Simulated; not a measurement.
Structures of Pb2Au: which is lowest?

Plane-wave DFT with scalar-relativistic PAW potentials, cutoff 420 eV, Γ-centred meshes chosen by cell and gap, Gaussian smearing with energies taken to zero width. Every cell was relaxed (cell and atoms) in a run of its own, within the symmetry of its start. Functional: PBEsol.

Relaxed structures (starts from databases or built by putting these elements on another compound's sites):
A. I4/mcm, 6 atoms in the computed cell, a = 7.327 Å, c = 5.666 Å; sites (symmetry × multiplicity) Pb m.2m × 8, Au 422 × 4; start: database
B. I4/mmm, 3 atoms in the computed cell, a = 3.416 Å, c = 12.976 Å; sites (symmetry × multiplicity) Pb 4mm × 4, Au 4/mmm × 2; start: built

Rank them by energy. Could pressure change the order?

| structure | group | E − E(lowest) (meV/atom) | V (Å³/atom) | gap on mesh (eV) |
| --- | --- | --- | --- | --- |
| A | I4/mcm | 0.0 | 25.35 | 0.00 |
| B | I4/mmm | 49 | 25.23 | 0.00 |

A is lowest, 49 meV/atom under B. The two lowest differ in volume by under 3 %, too little for a first-order estimate of what pressure does to that pair (other pairs aren't weighed here); with rigid cells even 3 % in favour of the higher one would need about 10 GPa. Other structures may lie lower than all of these, and vibrations aren't counted.

Spin-orbit coupling is left out, which matters for the bands of heavy elements. For Tl, Pb and Bi spin-orbit coupling shifts energies too.

Of two timed runs behind this (PBEsol cell relaxation; inputs of 3 to 6 atoms), the shorter took 2.8 min of wall time and the longer 2.9 min, on one thread of Arm Neoverse V1 or Intel Xeon Platinum 8488C (Sapphire Rapids). Launch command: `dft run input.yaml --threads 1 --pin off --max-ram 2560MiB --backend cpu --events-out ev --progress --plain --runs-dir out`. The hosts were shared, and the program was a development build.
